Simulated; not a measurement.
## Structure relaxation of Li2CO3

Theory: DFT PBE, scalar-relativistic, plane waves, PAW.

The start is a database structure of Li2CO3, space group P6_3/mcm (No. 193).

Input of the last, converged step (default PAW datasets):

```yaml
crystal:
  lattice:
    - [4.6534462377, 0.0, 0.0]
    - [-2.3267231188, 4.030002657, 0.0]
    - [0.0, 0.0, 5.382931]
  atoms:
    - { symbol: Li, position: [0.66666667, 0.33333333, 0.5] }
    - { symbol: Li, position: [0.33333333, 0.66666667, 0.5] }
    - { symbol: Li, position: [0.66666667, 0.33333333, 0.0] }
    - { symbol: Li, position: [0.33333333, 0.66666667, 0.0] }
    - { symbol: C, position: [0.0, 0.0, 0.75] }
    - { symbol: C, position: [0.0, 0.0, 0.25] }
    - { symbol: O, position: [0.0, 0.280091, 0.25] }
    - { symbol: O, position: [0.0, 0.719909, 0.75] }
    - { symbol: O, position: [0.719909, 0.719909, 0.25] }
    - { symbol: O, position: [0.280091, 0.280091, 0.75] }
    - { symbol: O, position: [0.280091, 0.0, 0.25] }
    - { symbol: O, position: [0.719909, 0.0, 0.75] }
basis:
  ecutwfc: 420
kpoints:
  mp_grid: { grid: [6, 6, 4] }
hamiltonian:
  xc: pbe
scf:
  occupations: { method: gaussian, width: 0.02 }
output:
  forces: true
  stress: true
  eigenvalues: true
relax:
  adjacent_minimum: "off"
  f_tol: 0.01
  max_steps: 80
  cell: { stress_tol: 0.05 }
```

Launched as:

```bash
dft run input.yaml --threads 1 --pin off --max-ram 2560MiB --backend cpu --events-out ev --progress --plain --runs-dir out
```

The run took 30 s on 1 thread of Intel(R) Xeon(R) Platinum 8259CL CPU @ 2.50GHz (Skylake/Cascade Lake) (shared host), peak memory 0.44 GiB.

The program printed at the end:

```
SCF converged after 4 iterations
Free energy (F): -4732.509768 eV
Harris-Foulkes:  -4732.509768 eV  (|F-HF|=8.28e-11)
Internal energy: -4732.509768 eV  (E = F + TS)
E sigma→0 (E₀):  -4732.509768 eV
Fermi energy:    6.255775 eV
--- Per-component energies (eV) ---
  E_band       = -484.522208
  E_kinetic    = 1327.347117
  E_local      = -2959.577598  (includes V_loc(G=0)·N_el)
  E_nonlocal   = 210.205879
  E_hartree    = 979.622577
  E_xc         = -582.601493
  E_vxc        = -740.323211  (∫ρ·V_xc dr)
  E_paw        = -1233.443295  (= ΣΔE_a)
  E_vpaw       = -281.434253  (= ΣTr[D̂ρ^β])
  E_aug_tail   = 0.014936  (compensation charges beyond the density's cutoff)
  E_ewald      = -2474.077892
  E_smearing   =  0.000000  (= −TS)
  E_closure    = 0.000000  (closes the sum)
  Σ components = -4732.509768   (vs F -4732.509768, Δ=0.00e0)
--- Forces (eV/Å), atoms counted from 1 ---
  atom   1  Li     0.00000000     0.00000000     0.00000000
  atom   2  Li     0.00000000     0.00000000     0.00000000
  atom   3  Li     0.00000000     0.00000000     0.00000000
  atom   4  Li     0.00000000     0.00000000     0.00000000
  atom   5  C      0.00000000     0.00000000     0.00000000
  atom   6  C      0.00000000     0.00000000     0.00000000
  atom   7  O     -0.00014696     0.00025454     0.00000000
  atom   8  O      0.00014696    -0.00025454     0.00000000
  atom   9  O     -0.00014696    -0.00025454     0.00000000
  atom  10  O      0.00014696     0.00025454     0.00000000
  atom  11  O      0.00029392     0.00000000     0.00000000
  atom  12  O     -0.00029392     0.00000000     0.00000000
  max |Σ_I F_I| component: 8.67e-18 eV/Å
--- Stress (GPa, compression-positive) ---
       -0.003988       0.000000       0.000000
        0.000000      -0.003988       0.000000
        0.000000       0.000000      -0.002373
  P = ⅓ Tr σ = -0.0034 GPa (-0.034 kbar)
--- Relaxed structure (5 steps of the walk, 5 accepted, 2 SCFs on fresh bases) ---
  F+E_penalty+E_count = -4732.50976807 eV   max|allowed force component| = 2.939e-4 eV/Å   (the final SCF, on the basis selected at the relaxed cell)
  cell:  # Å, volume = 100.5344 Å³
    - [4.643666, 0.000000, 0.0]
    - [-2.321833, 4.021533, 0.0]
    - [0.0, 0.0, 5.383465]
  atoms:
    - { symbol: Li, position: [0.666667, 0.333333, 0.500000] }
    - { symbol: Li, position: [0.333333, 0.666667, 0.500000] }
    - { symbol: Li, position: [0.666667, 0.333333, 0.000000] }
    - { symbol: Li, position: [0.333333, 0.666667, 0.000000] }
    - { symbol: C, position: [0.000000, 0.000000, 0.750000] }
    - { symbol: C, position: [0.000000, 0.000000, 0.250000] }
    - { symbol: O, position: [0.0, 0.279953, 0.250000] }
    - { symbol: O, position: [0.0, 0.720047, 0.750000] }
    - { symbol: O, position: [0.720047, 0.720047, 0.250000] }
    - { symbol: O, position: [0.279953, 0.279953, 0.750000] }
    - { symbol: O, position: [0.279953, 0.000000, 0.250000] }
    - { symbol: O, position: [0.720047, 0.000000, 0.750000] }
```

Absolute energies hang on the potentials; compare differences alone.

The result has space group P6_3/mcm (No. 193). Around Li lie 6 O at 2.16 Å; C has 3 O at 1.30 Å; O has 1 C at 1.30 Å.

Against the elements it lies at -1.839 eV/atom. Energies over the elements count from the elements' standard structures at the same level (O₂ as a molecule), with no empirical corrections.

Symmetry constrained the relaxation, so the result can be a saddle point.